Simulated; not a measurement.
Geometry optimisation: input, command and trajectory.

```yaml
crystal:
  lattice:
    - [5.8537128429, 0.0, 0.0]
    - [-2.9268564214, 5.0694640284, 0.0]
    - [0.0, 0.0, 4.6078465285]
  atoms:
    - { symbol: Ba, position: [0.0, 0.0, 0.0] }
    - { symbol: Au, position: [0.3333333333, 0.6666666667, 0.0] }
    - { symbol: Au, position: [0.6666666667, 0.3333333333, 0.0] }
    - { symbol: Au, position: [0.5, 0.0, 0.5] }
    - { symbol: Au, position: [0.5, 0.5, 0.5] }
    - { symbol: Au, position: [0.0, 0.5, 0.5] }
basis:
  ecutwfc: 420
kpoints:
  mp_grid: { grid: [9, 9, 8] }
hamiltonian:
  xc: pbesol
scf:
  occupations: { method: gaussian, width: 0.1 }
output:
  forces: true
  stress: true
  eigenvalues: true
relax:
  adjacent_minimum: "off"
  f_tol: 0.005
  max_steps: 50
  cell: { stress_tol: 0.05 }
```

```bash
dft run input.yaml --threads 1 --pin off --max-ram 2560MiB --backend cpu --events-out ev --progress --plain --runs-dir out
```

Level of theory: DFT PBEsol, scalar-relativistic, plane waves, PAW.

Of 7 frames 7 are shown, positions in Å and forces in eV/Å; the SCF threshold varies from step to step. Steps run on the plane waves of an earlier cell, with a Pulay correction in the pressure. The basis is chosen afresh for the last frame, the zero of the energies, and at times for earlier ones too; energy and pressure step there, also at an unchanged geometry. The mark taken_back stands on steps that the optimiser undid.

```xyz
6
Lattice="5.8537 0.0000 0.0000 -2.9269 5.0695 0.0000 0.0000 0.0000 4.6078" Properties=species:S:1:pos:R:3:forces:R:3 pbc="T T T" step=1 free_energy_over_end_meV_per_atom=25.41 pressure_GPa=-5.49
Ba    0.0000    0.0000    0.0000    0.0000    0.0000    0.0000
Au    0.0000    3.3796    0.0000    0.0000    0.0000    0.0000
Au    2.9269    1.6898    0.0000    0.0000    0.0000    0.0000
Au    2.9269    0.0000    2.3039    0.0000    0.0000    0.0000
Au    1.4634    2.5347    2.3039    0.0000    0.0000    0.0000
Au   -1.4634    2.5347    2.3039    0.0000    0.0000    0.0000
6
Lattice="5.6036 0.0000 0.0000 -2.8018 4.8529 0.0000 0.0000 0.0000 4.4109" Properties=species:S:1:pos:R:3:forces:R:3 pbc="T T T" step=2 free_energy_over_end_meV_per_atom=37.09 pressure_GPa=8.98 taken_back
Ba    0.0000    0.0000    0.0000    0.0000    0.0000    0.0000
Au    0.0000    3.2353    0.0000    0.0000    0.0000    0.0000
Au    2.8018    1.6176    0.0000    0.0000    0.0000    0.0000
Au    2.8018    0.0000    2.2055    0.0000    0.0000    0.0000
Au    1.4009    2.4264    2.2055    0.0000    0.0000    0.0000
Au   -1.4009    2.4264    2.2055    0.0000    0.0000    0.0000
6
Lattice="5.7451 0.0000 0.0000 -2.8725 4.9754 0.0000 0.0000 0.0000 4.5396" Properties=species:S:1:pos:R:3:forces:R:3 pbc="T T T" step=3 free_energy_over_end_meV_per_atom=0.69 pressure_GPa=-1.03
Ba    0.0000    0.0000    0.0000    0.0000    0.0000    0.0000
Au    0.0000    3.3169    0.0000    0.0000    0.0000    0.0000
Au    2.8725    1.6585    0.0000    0.0000    0.0000    0.0000
Au    2.8725    0.0000    2.2698    0.0000    0.0000    0.0000
Au    1.4363    2.4877    2.2698    0.0000    0.0000    0.0000
Au   -1.4363    2.4877    2.2698    0.0000    0.0000    0.0000
6
Lattice="5.7168 0.0000 0.0000 -2.8584 4.9509 0.0000 0.0000 0.0000 4.5371" Properties=species:S:1:pos:R:3:forces:R:3 pbc="T T T" step=4 free_energy_over_end_meV_per_atom=-0.20 pressure_GPa=-0.03
Ba    0.0000    0.0000    0.0000    0.0000    0.0000    0.0000
Au    0.0000    3.3006    0.0000    0.0000    0.0000    0.0000
Au    2.8584    1.6503    0.0000    0.0000    0.0000    0.0000
Au    2.8584    0.0000    2.2686    0.0000    0.0000    0.0000
Au    1.4292    2.4755    2.2686    0.0000    0.0000    0.0000
Au   -1.4292    2.4755    2.2686    0.0000    0.0000    0.0000
6
Lattice="5.7032 0.0000 0.0000 -2.8516 4.9391 0.0000 0.0000 0.0000 4.5527" Properties=species:S:1:pos:R:3:forces:R:3 pbc="T T T" step=5 free_energy_over_end_meV_per_atom=-0.29 pressure_GPa=0.04
Ba    0.0000    0.0000    0.0000    0.0000    0.0000    0.0000
Au    0.0000    3.2927    0.0000    0.0000    0.0000    0.0000
Au    2.8516    1.6464    0.0000    0.0000    0.0000    0.0000
Au    2.8516    0.0000    2.2763    0.0000    0.0000    0.0000
Au    1.4258    2.4696    2.2763    0.0000    0.0000    0.0000
Au   -1.4258    2.4696    2.2763    0.0000    0.0000    0.0000
6
Lattice="5.7031 0.0000 0.0000 -2.8516 4.9390 0.0000 0.0000 0.0000 4.5541" Properties=species:S:1:pos:R:3:forces:R:3 pbc="T T T" step=6 free_energy_over_end_meV_per_atom=-0.29 pressure_GPa=0.00
Ba    0.0000    0.0000    0.0000    0.0000    0.0000    0.0000
Au    0.0000    3.2927    0.0000    0.0000    0.0000    0.0000
Au    2.8516    1.6463    0.0000    0.0000    0.0000    0.0000
Au    2.8516    0.0000    2.2770    0.0000    0.0000    0.0000
Au    1.4258    2.4695    2.2770    0.0000    0.0000    0.0000
Au   -1.4258    2.4695    2.2770    0.0000    0.0000    0.0000
6
Lattice="5.7031 0.0000 0.0000 -2.8516 4.9390 0.0000 0.0000 0.0000 4.5541" Properties=species:S:1:pos:R:3:forces:R:3 pbc="T T T" step=7 free_energy_over_end_meV_per_atom=0.00 pressure_GPa=0.01
Ba    0.0000    0.0000    0.0000    0.0000    0.0000    0.0000
Au    0.0000    3.2927    0.0000    0.0000    0.0000    0.0000
Au    2.8516    1.6463    0.0000    0.0000    0.0000    0.0000
Au    2.8516    0.0000    2.2770    0.0000    0.0000    0.0000
Au    1.4258    2.4695    2.2770    0.0000    0.0000    0.0000
Au   -1.4258    2.4695    2.2770    0.0000    0.0000    0.0000
```

Time: 2.3 min on 1 thread of Intel(R) Xeon(R) Platinum 8488C (Sapphire Rapids), on a shared host, peak memory 0.69 GiB.

Spin–orbit coupling is left out, which can shift energies with elements as heavy as these.